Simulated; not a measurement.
## Density of states of K₂Se

```yaml
crystal:
  lattice:
    - [0.00000, 3.83800, 3.83800]
    - [3.83800, 0.00000, 3.83800]
    - [3.83800, 3.83800, 0.00000]
  atoms:
    - { symbol: K, position: [0.25000, 0.25000, 0.25000] }
    - { symbol: K, position: [0.75000, 0.75000, 0.75000] }
    - { symbol: Se, position: [0.00000, 0.00000, 0.00000] }
```

The cell is COD entry 1011376, as deposited and not checked against the literature; nothing was relaxed.

All numbers below come from DFT, PBE, all-electron LAPW, scalar-relativistic.

Settings: a Γ-centred 6×6×6 k mesh, Fermi–Dirac smearing of 0.03 eV, basis error target 1 meV/atom, no spin polarisation.

Which of the resolved shells contributes most in the top eV of the valence band?

Se 4p, with 89 % of all states there; K 4s follows with 8 %.

Tabulate the density of states.

States per eV and cell, averaged over 0.4 eV, from -9.9 to 5.1 eV, with energies (bin centres) from the valence-band top; empty bins are left out. The partial columns, the largest 4 alone, are projections on Löwdin-orthogonalised atomic shells (those that the program's projection atoms carry: the occupied ones and, for some elements, an empty d or f shell; other empty shells have no column), summed over atoms of an element. Weights on diffuse s and p shells depend on that basis and aren't pure angular character.
```tsv
E (eV)	total	Se 4p	K 4s	Se 4s	K 3p
-9.8	4.79	0.00	0.27	4.32	0.18
-0.6	4.91	3.84	0.92	0.03	0.03
-0.2	10.09	9.48	0.26	0.00	0.08
2.2	0.01	0.00	0.01	0.00	0.00
2.6	0.12	0.01	0.08	0.02	0.00
3.0	0.25	0.04	0.16	0.03	0.00
3.4	1.10	0.09	0.36	0.05	0.01
3.8	2.99	0.25	0.93	0.08	0.01
4.2	0.53	0.05	0.26	0.02	0.00
4.6	0.08	0.01	0.05	0.00	0.00
5.0	4.34	0.18	1.91	0.08	0.01
```

The run behind this (3 atoms in its input) needed 19 s (wall time) on one thread of Arm Neoverse V2, with a peak memory of 0.27 GiB. Command: `dft run input.yaml --threads 1 --pin off --max-ram 4096MiB --backend cpu --events-out ev --progress --plain --runs-dir out`. The host was shared, and the program was a development build.
